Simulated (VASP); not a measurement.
# AlP (P6_3mc) in VASP: single point with LDA

Aim: the single point of AlP with LDA.

Program: VASP 6.6.1. These are calculated values, not measurements. Logs are shortened: lines on timing, memory, paths and dates and some standing lists are left out, and cuts for length are marked.

### 1 The structure

The structure is hexagonal, space group P6_3mc (No. 186). The conventional cell has a = 3.863 Å, b = 3.863 Å, c = 6.341 Å, α = 90.00°, β = 90.00°, γ = 120.00°. Al (site symmetry 3m) has 4 P at 2.37 to 2.38 Å as nearest neighbours. P (site symmetry 3m) has 4 Al at 2.37 to 2.38 Å as nearest neighbours.

Measurements of this composition are mostly on another form, of space group No. 216.

### 2 Single point, LDA

File INCAR:

```
SYSTEM = AlP
PREC = Accurate
ENCUT = 520
EDIFF = 1E-6
ISMEAR = 0
SIGMA = 0.05
LREAL = .False.
LASPH = .True.
NELM = 80
ALGO = Normal
ISIF = 2
LWAVE = .False.
LCHARG = .True.
LELF = .True.
LVHAR = .True.
NBANDS = 16
```

File KPOINTS:

```
Automatic mesh
0
Gamma
  9 9 4
  0 0 0
```

File POSCAR:

```
AlP
1.0
    3.8634827889      0.0000000000      0.0000000000
   -1.9317413945      3.3458742423      0.0000000000
    0.0000000000      0.0000000000      6.3414431500
Al P
2 2
Direct
    0.3333333333      0.6666666667      0.0000690000
    0.6666666667      0.3333333333      0.5000690000
    0.3333333333      0.6666666667      0.3749310000
    0.6666666667      0.3333333333      0.8749310000
```

Potentials or basis: VASP PAW LDA potentials, release 64 (Al, P).

The run is started by

```bash
$ cat potpaw_LDA.64/Al/POTCAR potpaw_LDA.64/P/POTCAR > POTCAR
$ mpirun -np 1 vasp_std > vasp.out
```

OUTCAR:

```text
SYSTEM = AlP
   PREC = Accurate
   ENCUT = 520
   EDIFF = 1E-6
   ISMEAR = 0
   LREAL = .False.
   LASPH = .True.
   NELM = 80
   ISIF = 2

 ion  position               nearest neighbor table
   1  0.333  0.667  0.000-   4 2.37   4 2.37   4 2.37   3 2.38
   2  0.667  0.333  0.500-   3 2.37   3 2.37   3 2.37   4 2.38
   3  0.333  0.667  0.375-   2 2.37   2 2.37   2 2.37   1 2.38
   4  0.667  0.333  0.875-   1 2.37   1 2.37   1 2.37   2 2.38

  LATTYP: Found a hexagonal cell.
 ALAT       =     3.8634827889
 C/A-ratio  =     1.6413799405

  Lattice vectors:

 A1 = (   3.8634827889,   0.0000000000,   0.0000000000)
 A2 = (  -1.9317413945,   3.3458742423,   0.0000000000)
 A3 = (   0.0000000000,   0.0000000000,   6.3414431500)

Analysis of symmetry for initial positions (statically):
=====================================================================
 Subroutine PRICEL returns:
 Original cell was already a primitive cell.

 Routine SETGRP: Setting up the symmetry group for a
 hexagonal supercell.

 Subroutine GETGRP returns: Found 12 space group operations
 (whereof  6 operations were pure point group operations)
 out of a pool of 24 trial point group operations.

The static configuration has the point symmetry C_3v.
 The point group associated with its full space group is C_6v.

Analysis of symmetry for dynamics (positions and initial velocities):
=====================================================================
 Subroutine PRICEL returns:
 Original cell was already a primitive cell.

 Routine SETGRP: Setting up the symmetry group for a
 hexagonal supercell.

 Subroutine GETGRP returns: Found 12 space group operations
 (whereof  6 operations were pure point group operations)
 out of a pool of 24 trial point group operations.

The dynamic configuration has the point symmetry C_3v.
 The point group associated with its full space group is C_6v.

 Subroutine INISYM returns: Found 12 space group operations
 (whereof  6 operations are pure point group operations),
 and found     1 'primitive' translations

----------------------------------------------------------------------------------------

                                     Primitive cell

  volume of cell :      81.9741

  direct lattice vectors                    reciprocal lattice vectors
     3.863482789  0.000000000  0.000000000     0.258833818  0.149437774  0.000000000
    -1.931741394  3.345874242  0.000000000     0.000000000  0.298875549  0.000000000
     0.000000000  0.000000000  6.341443150     0.000000000  0.000000000  0.157692812

  length of vectors
     3.863482789  3.863482789  6.341443150     0.298875549  0.298875549  0.157692812

  position of ions in fractional coordinates (direct lattice)
     0.333333333  0.666666667  0.000069000
     0.666666667  0.333333333  0.500069000
     0.333333333  0.666666667  0.374931000
     0.666666667  0.333333333  0.874931000

  ion indices of the primitive-cell ions
   primitive index   ion index
                 1           1
                 2           2
                 3           3
                 4           4

----------------------------------------------------------------------------------------

 KPOINTS: Automatic mesh

Automatic generation of k-mesh.
 Grid dimensions read from file:
 generate k-points for:    9    9    4

 Generating k-lattice:

  Cartesian coordinates                     Fractional coordinates (reciprocal lattice)
     0.028759313  0.016604197  0.000000000     0.111111111  0.000000000  0.000000000
     0.000000000  0.033208394  0.000000000     0.000000000  0.111111111  0.000000000
     0.000000000  0.000000000  0.039423203     0.000000000  0.000000000  0.250000000

  Length of vectors
     0.033208394  0.033208394  0.039423203

  Shift w.r.t. Gamma in fractional coordinates (k-lattice)
     0.000000000  0.000000000  0.000000000

 Subroutine IBZKPT returns following result:
 ===========================================

 Found     36 irreducible k-points:

 Following reciprocal coordinates:
            Coordinates               Weight
  0.000000  0.000000  0.000000      1.000000
  0.111111  0.000000  0.000000      6.000000
  0.222222  0.000000  0.000000      6.000000
  0.333333  0.000000  0.000000      6.000000
  0.444444  0.000000  0.000000      6.000000
  0.111111  0.111111  0.000000      6.000000
[... 16 lines left out ...]
  0.333333  0.222222  0.250000     24.000000
  0.333333  0.333333  0.250000      4.000000
 [... further k-points ...]
   k-points           NKPTS =     36   k-points in BZ     NKDIM =     36   number of bands    NBANDS=     16
   number of dos      NEDOS =    301   number of ions     NIONS =      4
   total plane-waves  NPLWV =  43200
   dimension x,y,z NGX =    30 NGY =   30 NGZ =   48
   dimension x,y,z NGXF=    60 NGYF=   60 NGZF=   96
   ions per type =               2   2
   NGX,Y,Z   is equivalent  to a cutoff of  12.91, 12.91, 12.58 a.u.
   NGXF,Y,Z  is equivalent  to a cutoff of  25.82, 25.82, 25.17 a.u.
 SYSTEM =  AlP
   PREC   = accura    normal or accurate (medium, high low for compatibility)
   ISTART =      0    job   : 0-new  1-cont  2-samecut
   ICHARG =      2    charge: 1-file 2-atom 10-const
   ISPIN  =      1    spin polarized calculation?
   LNONCOLLINEAR =      F non collinear calculations
   LSORBIT =      F    spin-orbit coupling
   LASPH  =      T    aspherical Exc in radial PAW
   ENCUT  =  520.0 eV  38.22 Ry    6.18 a.u.   7.18  7.18 11.79*2*pi/ulx,y,z
   NELM   =     80;   NELMIN=  2; NELMDL= -5     # of ELM steps
   EDIFF  = 0.1E-05   stopping-criterion for ELM
   LREAL  =      F    real-space projection
   EDIFFG = 0.1E-04   stopping-criterion for IOM
   NSW    =      0    number of steps for IOM
   IBRION =     -1    ionic relax: 0-MD 1-quasi-New 2-CG
   NFREE  =      0    steps in history (QN), initial steepest desc. (CG)
   ISIF   =      2    stress and relaxation
   ISYM   =      2    0-nonsym 1-usesym 2-fastsym
   POTIM  = 0.5000    time-step for ionic-motion
   TEBEG  =    0.0;   TEEND  =   0.0 temperature during run
   PSTRESS=    0.0 pullay stress
   NELECT =      16.0000    total number of electrons
   NUPDOWN=      -1.0000    fix difference up-down
   EMIN   =  10.00;   EMAX   =-10.00  energy-range for DOS
   EFERMI =   0.00;   METHOD = LEGACY
   ISMEAR =     0;   SIGMA  =   0.05  broadening in eV -4-tet -1-fermi 0-gaus
   EFERMI_NEDOS =   21; number of points for ismear=-14 and -15
   IALGO  =     38    algorithm
   IMIX   =      4    mixing-type and parameters
     AMIX     =   0.40;   BMIX     =  1.00
     AMIX_MAG =   1.60;   BMIX_MAG =  1.00
  volume/ion in A,a.u.               =      20.49       138.30
  Fermi-wavevector in a.u.,A,eV,Ry     =   0.949633  1.794547 12.269780  0.901803
  Thomas-Fermi vector in A             =   2.077935
   LORBIT       =      0    0 simple, 1 ext, 2 COOP (PROOUT), +10 PAW based schemes
   GGA     = CA    functional components
   LHFCALC =     F    Hartree Fock is set to
   AEXX    =    0.0000 exact exchange contribution
   IVDW    =     0    specifies the selected vdW correction
   LEPSILON=     F    determine dielectric tensor
   LRPA    =     F    only Hartree local field effects (RPA)
 non-spin polarized calculation
 Gauss-broadening in eV      SIGMA  =   0.05
  energy-cutoff  :      520.00
  volume of cell :       81.97
 maximum number of plane-waves:      2222
 NGX is ok and might be reduce to    30
   NGX = 15   NGY = 15   NGZ = 23

 number of electron      15.9999999 magnetization

 Free energy of the ion-electron system (eV)
  ---------------------------------------------------
  ext. energy  EPLUGINS =         0.00000000
  ---------------------------------------------------
  free energy    TOTEN  =       -22.80337599 eV

  energy without entropy =      -22.80337599  energy(sigma->0) =      -22.80337599

 E-fermi :   4.7338     XC(G=0):  -9.4165

 val. band max:        4.4845939898   @ k =   0.0000   0.0000   0.0000
 cond. band min:       6.3246517777   @ k =   0.4444   0.0000   0.0000
 fundamental gap:      1.8400577879
 Fermi energy:         4.7338206171

 k-point     1 :       0.0000    0.0000    0.0000
  band No.  band energies     occupation
      1      -7.0924      2.00000
      2      -5.4101      2.00000
      3      -1.1780      2.00000
      4       3.5518      2.00000
      5       3.5518      2.00000
      6       4.3696      2.00000
[... 8 lines left out ...]
     15      10.2017      0.00000
     16      11.6211      0.00000

 k-point     2 :       0.1111    0.0000    0.0000
  band No.  band energies     occupation
      1      -6.9712      2.00000
      2      -5.3186      2.00000
      3      -1.0711      2.00000
      4       2.7121      2.00000
      5       3.3337      2.00000
      6       3.7085      2.00000
[... 8 lines left out ...]
     15      10.6447      0.00000
     16      10.8241      0.00000

 k-point     3 :       0.2222    0.0000    0.0000
  band No.  band energies     occupation
      1      -6.6211      2.00000
      2      -5.0768      2.00000
      3      -0.7954      2.00000
      4       1.3617      2.00000
      5       2.3327      2.00000
      6       2.9023      2.00000
[... 8 lines left out ...]
     15      11.3793      0.00000
     16      11.4268      0.00000

 k-point     4 :       0.3333    0.0000    0.0000
  band No.  band energies     occupation
      1      -6.0963      2.00000
      2      -4.8088      2.00000
      3      -0.6600      2.00000
      4       0.5562      2.00000
      5       1.0533      2.00000
      6       2.5241      2.00000
[... 8 lines left out ...]
     15      11.8866      0.00000
     16      12.7191      0.00000

 k-point     5 :       0.4444    0.0000    0.0000
  band No.  band energies     occupation
      1      -5.5685      2.00000
      2      -4.7369      2.00000
      3      -0.9065      2.00000
      4       0.0890      2.00000
      5       0.8481      2.00000
      6       2.3152      2.00000
[... 8 lines left out ...]
     15      11.9813      0.00000
     16      13.5849      0.00000

 k-point     6 :       0.1111    0.1111    0.0000
  band No.  band energies     occupation
      1      -6.7352      2.00000
      2      -5.1512      2.00000
      3      -0.8764      2.00000
      4       1.8171      2.00000
      5       2.5179      2.00000
      6       3.1081      2.00000
[... 8 lines left out ...]
     15      10.3882      0.00000
     16      11.0461      0.00000
[... 267 lines left out ...]
 k-point    21 :       0.4444    0.1111    0.2500
  band No.  band energies     occupation
      1      -5.2918      2.00000
      2      -4.8313      2.00000
      3      -1.0300      2.00000
      4      -0.4547      2.00000
      5       1.5041      2.00000
      6       2.1427      2.00000
[... 8 lines left out ...]
     15      12.7940      0.00000
     16      13.8901      0.00000

 k-point    22 :       0.2222    0.2222    0.2500
  band No.  band energies     occupation
      1      -5.6725      2.00000
      2      -4.9049      2.00000
      3      -0.6035      2.00000
      4       0.2444      2.00000
      5       1.5154      2.00000
      6       1.5836      2.00000
[... 8 lines left out ...]
     15      10.8852      0.00000
     16      12.3463      0.00000

 k-point    23 :       0.3333    0.2222    0.2500
  band No.  band energies     occupation
      1      -5.2143      2.00000
      2      -4.7995      2.00000
      3      -0.7884      2.00000
      4      -0.3211      2.00000
      5       0.9437      2.00000
      6       1.9964      2.00000
[... 8 lines left out ...]
     15      12.3410      0.00000
     16      12.6345      0.00000

 k-point    24 :       0.3333    0.3333    0.2500
  band No.  band energies     occupation
      1      -4.9049      2.00000
      2      -4.9049      2.00000
      3      -0.5443      2.00000
      4      -0.5443      2.00000
      5       0.5075      2.00000
      6       1.6508      2.00000
[... 8 lines left out ...]
     15      12.3237      0.00000
     16      12.5531      0.00000

 [... further k-points ...]

------------------------ aborting loop because EDIFF is reached ----------------------------------------

  FORCE on cell =-STRESS in cart. coord.  units (eV):
  Direction    XX          YY          ZZ          XY          YZ          ZX
  --------------------------------------------------------------------------------------
  -------------------------------------------------------------------------------------
  Total       -0.9435623     -0.9435623     -0.9102512      0.0000000      0.0000000      0.0000000
  in kB      -18.4418482    -18.4418482    -17.7907857      0.0000000      0.0000000      0.0000000
  external PRESSURE =     -18.2248274 kB  Pullay stress =       0.0000000 kB

 VOLUME and BASIS-vectors are now :
 -----------------------------------------------------------------------------
  energy-cutoff  :      520.00
  volume of cell :       81.97
      direct lattice vectors                 reciprocal lattice vectors
     3.863482789  0.000000000  0.000000000     0.258833818  0.149437774  0.000000000
    -1.931741394  3.345874242  0.000000000     0.000000000  0.298875549  0.000000000
     0.000000000  0.000000000  6.341443150     0.000000000  0.000000000  0.157692812

 POSITION                                       TOTAL-FORCE (eV/Angst)
 -----------------------------------------------------------------------------------
     -0.00000      2.23058      0.00044        -0.000000      0.000000     -0.001581
      1.93174      1.11529      3.17116         0.000000      0.000000     -0.001581
     -0.00000      2.23058      2.37760         0.000000     -0.000000      0.001581
      1.93174      1.11529      5.54833        -0.000000      0.000000      0.001581
 -----------------------------------------------------------------------------------
    total drift:                               -0.000000      0.000000      0.000023

  FREE ENERGIE OF THE ION-ELECTRON SYSTEM (eV)
  ---------------------------------------------------
  free  energy   TOTEN  =       -22.8033759927 eV

  energy  without entropy=      -22.8033759927  energy(sigma->0) =      -22.80337599
```

It took 21 s on 1 thread of AMD EPYC 9R45 (Zen 5), shared host; peak memory 0.15 GiB.

What came out:

```yaml
Free_energy: -22.8034 eV
Pressure: -1.8 GPa
Band_gap_on_the_k_mesh: 1.84 eV, indirect (least direct gap 2.26 eV)
```

Caveat: an odd mesh through Γ misses points on the zone boundary, where band edges often lie.
